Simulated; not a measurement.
# FeN: further runs on the relaxed cell, part 3 of 3

Aim: for FeN, relax it again with other functionals.

DFT PBE, scalar-relativistic, plane waves, PAW. Steps at another level of theory say so in their titles or inputs.

## (4) Changing settings: ecutwfc 29.4 Ry, ecutrho_ratio 9

Contents of input.yaml:

```yaml
crystal:
  lattice:
    - [0.0, 2.111642008, 2.111642008]
    - [2.111642008, 0.0, 2.111642008]
    - [2.111642008, 2.111642008, 0.0]
  atoms:
    - { symbol: Fe, position: [0.0, 0.0, 0.0] }
    - { symbol: "N", position: [0.75, 0.75, 0.75] }
basis:
  ecutwfc: "29.4 Ry"
  ecutrho_ratio: 9
kpoints:
  mp_grid: { grid: [18, 18, 18] }
hamiltonian:
  xc: pbe
  dispersion: d3bj
scf:
  occupations: { method: gaussian, width: 0.1 }
output:
  forces: true
  eigenvalues: true
  stress: true
relax:
  adjacent_minimum: "off"
  f_tol: 0.005
  max_steps: 50
  cell: { stress_tol: 0.05 }
```

Started as:

```bash
$ dft run input.yaml --threads 1 --pin off --max-ram 2560MiB --backend cpu --events-out ev --progress --plain --runs-dir out
```

The log of the run, cut to the lines that bear on the results:

```text
Warning: basis.ecutwfc = 400.00737781602356 eV is below the records' recommended 420 eV, and the density's cutoff is lower with it unless basis.ecutrho_ratio is high enough to keep the records' density cutoff: compare with a run at a higher cutoff
Warning: RAYON_NUM_THREADS=1 ignored (pool sized by the plan → 1); use --threads N
[...]
Pseudopotentials: kind: paw
Pseudopotential: Fe, paw, valence charge 16, recommended cutoff 420 eV (normal), Fe.paw
Pseudopotential: N, paw, valence charge 5, recommended cutoff 420 eV (normal), N.paw
Functional definition: PBE
[...]
--- Relaxed structure (4 steps of the walk, 4 accepted, 2 SCFs on fresh bases) ---
  F+E_penalty+E_count = -4865.24494370 eV   max|allowed force component| = 3.401e-17 eV/Å   (the final SCF, on the basis selected at the relaxed cell)
  cell:  # Å, volume = 18.5433 Å³
    - [7.611211974137785e-34, 2.1008039973448382, 2.1008039973448382]
    - [2.1008039973448382, 6.687675793175457e-35, 2.1008039973448382]
    - [2.1008039973448382, 2.1008039973448382, -1.2165200728538222e-33]
  atoms:
    - { symbol: Fe, position: [-9.78557126793753e-35, 1.700599278602736e-34, 1.7766037156352605e-34] }
    - { symbol: N, position: [0.7499999999999999, 0.7499999999999999, 0.7499999999999999] }
```

Run time: 35 s. Hardware: 1 thread of Arm Neoverse V1, shared host; peak memory 0.38 GiB.

| run | ending | energy change | pressure (GPa) | gap (eV) | force (eV/Å) | cycles | time |
| --- | --- | --- | --- | --- | --- | --- | --- |
| step 3 | converged | 0 | 0.0 | 0.00 | 0.00 | - | 47 s |
| variant | converged | +4.4 meV/atom | 0.0 | 0.00 | 0.00 | - | 35 s |

Changing the cutoff and numerical grids moves the energy by +4.4 meV/atom. The log warns that the cutoff is under what these potentials recommend, so the shift holds truncation error. The variant is not converged in its settings.

## (5) Relaxed cells side by side

Lengths are those of the vectors of the cell that was run.

| functional | a (Å) | b (Å) | c (Å) | volume (Å³/atom) | against the listed cell | gap on the mesh (eV) |
| --- | --- | --- | --- | --- | --- | --- |
| PBE | 2.986 | 2.986 | 2.986 | 9.42 | -5.7 % | 0.00 |
| LDA | 2.928 | 2.928 | 2.928 | 8.87 | -11.2 % | 0.00 |
| PBE+D3(BJ) | 2.971 | 2.971 | 2.971 | 9.27 | -7.2 % | 0.00 |

## (6) Summary of results

What follows sums up all 3 parts.

| quantity | value |
| --- | --- |
| step 4, run with ecutwfc 29.4 Ry, ecutrho_ratio 9 (against step 3) | +4.4 meV/atom |

The volumes rise in the order LDA, PBE+D3(BJ), PBE, over 6.1 %. PBE comes nearest to the reported cell (-5.7 %). The log warns that the dispersion term switches its coefficients with the atoms' coordination near these geometries, so kinks or extra dips may come from it and not from the bonding. The final runs have no spin polarisation, so no magnetic state was tried and one may lie lower.
